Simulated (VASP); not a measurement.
Wanted: the native input for a VASP 6.6.1 run.

```
Task                            : RPA correlation energy
Functional                      : PBE
Potentials or basis             : VASP PAW PBE potentials, release 64 (S_GW, Li_GW)
Cutoff                          : 350 eV
k mesh                          : 4 × 4 × 4
Occupations                     : gaussian, width 0.05 eV
Spin                            : no spin polarisation
Cutoff of the response function : 250
Frequency points                : 12
Further INCAR settings          : ALGO = ACFDT; EDIFF = 1e-08; NBANDS = 684
```

The system is Li2S.

```
S Li
1.0
     0.00000    2.80606    2.80606
     2.80606    0.00000    2.80606
     2.80606    2.80606    0.00000
S Li
1 2
Cartesian
  0.0000 0.0000 0.0000
  4.2091 4.2091 4.2091
  1.4030 1.4030 1.4030
```

The cell isn't the ideal one: volume scaled by 0.96.

These files were run (other wordings do the same):

POSCAR

```
Li2S
1.0
    0.0000000000      2.8060560982      2.8060560982
    2.8060560982      0.0000000000      2.8060560982
    2.8060560982      2.8060560982      0.0000000000
S Li
1 2
Direct
    0.0000000000      0.0000000000      0.0000000000
    0.7500000000      0.7500000000      0.7500000000
    0.2500000000      0.2500000000      0.2500000000
```

INCAR.step1

```
SYSTEM = Li2S
ALGO     = Normal         ! electronic algorithm
EDIFF    = 1E-8           ! SCF threshold, eV
ENCUT    = 350            ! plane-wave cutoff, eV
GGA      = PE             ! functional
ISMEAR   = 0              ! smearing method
LASPH    = .TRUE.         ! aspherical terms in the spheres
LCHARG   = .FALSE.        ! write CHGCAR
LREAL    = .FALSE.        ! projectors in reciprocal space
LWAVE    = .TRUE.         ! write WAVECAR
NELM     = 60             ! most SCF steps
PREC     = Accurate       ! precision mode
SIGMA    = 0.05           ! smearing width, eV
```

INCAR.step2

```
SYSTEM = Li2S
AEXX     = 1.0            ! exact-exchange fraction
AGGAC    = 0.0          
ALDAC    = 0.0          
ALGO     = EIGENVAL       ! electronic algorithm
EDIFF    = 1E-8           ! SCF threshold, eV
ENCUT    = 350            ! plane-wave cutoff, eV
GGA      = PE             ! functional
ISMEAR   = 0              ! smearing method
ISTART   = 1            
LASPH    = .TRUE.         ! aspherical terms in the spheres
LCHARG   = .FALSE.        ! write CHGCAR
LHFCALC  = .TRUE.         ! exact exchange
LREAL    = .FALSE.        ! projectors in reciprocal space
LWAVE    = .FALSE.        ! write WAVECAR
NELM     = 1              ! most SCF steps
PREC     = Accurate       ! precision mode
PRECFOCK = Fast         
SIGMA    = 0.05           ! smearing width, eV
```

INCAR.step3

```
SYSTEM = Li2S
ALGO     = Exact          ! electronic algorithm
EDIFF    = 1E-8           ! SCF threshold, eV
ENCUT    = 350            ! plane-wave cutoff, eV
GGA      = PE             ! functional
ISMEAR   = 0              ! smearing method
ISTART   = 1            
LASPH    = .TRUE.         ! aspherical terms in the spheres
LCHARG   = .FALSE.        ! write CHGCAR
LOPTICS  = .TRUE.         ! frequency-dependent dielectric function
LREAL    = .FALSE.        ! projectors in reciprocal space
LWAVE    = .TRUE.         ! write WAVECAR
NBANDS   = 684            ! bands
NELM     = 1              ! most SCF steps
PREC     = Accurate       ! precision mode
SIGMA    = 0.05           ! smearing width, eV
```

INCAR.step4

```
SYSTEM = Li2S
ALGO     = ACFDT          ! electronic algorithm
EDIFF    = 1E-8           ! SCF threshold, eV
ENCUT    = 350            ! plane-wave cutoff, eV
ENCUTGW  = 250            ! cutoff of the response function
GGA      = PE             ! functional
ISMEAR   = 0              ! smearing method
ISTART   = 1            
LASPH    = .TRUE.         ! aspherical terms in the spheres
LCHARG   = .FALSE.        ! write CHGCAR
LREAL    = .FALSE.        ! projectors in reciprocal space
LWAVE    = .FALSE.        ! write WAVECAR
NBANDS   = 684            ! bands
NELM     = 60             ! most SCF steps
NOMEGA   = 12             ! frequency points
PREC     = Accurate       ! precision mode
PRECFOCK = Fast         
SIGMA    = 0.05           ! smearing width, eV
```

KPOINTS

```
k-points
0
G
  4 4 4
  0 0 0
```

Potentials or basis: VASP PAW PBE potentials, release 64 (S_GW, Li_GW).

Command:

```console
$ cat potpaw_PBE.64/S_GW/POTCAR potpaw_PBE.64/Li_GW/POTCAR > POTCAR
$ cp INCAR.step1 INCAR
$ mpirun -np 1 vasp_std > vasp.out
$ cp INCAR.step2 INCAR
$ mpirun -np 1 vasp_std > vasp.out
$ cp INCAR.step3 INCAR
$ mpirun -np 1 vasp_std > vasp.out
$ cp INCAR.step4 INCAR
$ mpirun -np 1 vasp_std > vasp.out
```

It gave:

The band gap on the k mesh, mean-field level is 3.35 eV, indirect (least direct gap 4.50 eV), the RPA correlation energy is -3.893 eV/atom and the RPA total energy per cell is -31.121 eV. The RPA correlation energy per cell is -11.678 eV.

Caveat: the k mesh is coarse (spacing up to 0.48 Å⁻¹), so the values aren't converged.

Run time: 11 min on 1 thread of AMD EPYC 9R45 96-Core Processor (Zen 5) (shared host), peak memory 0.64 GiB.
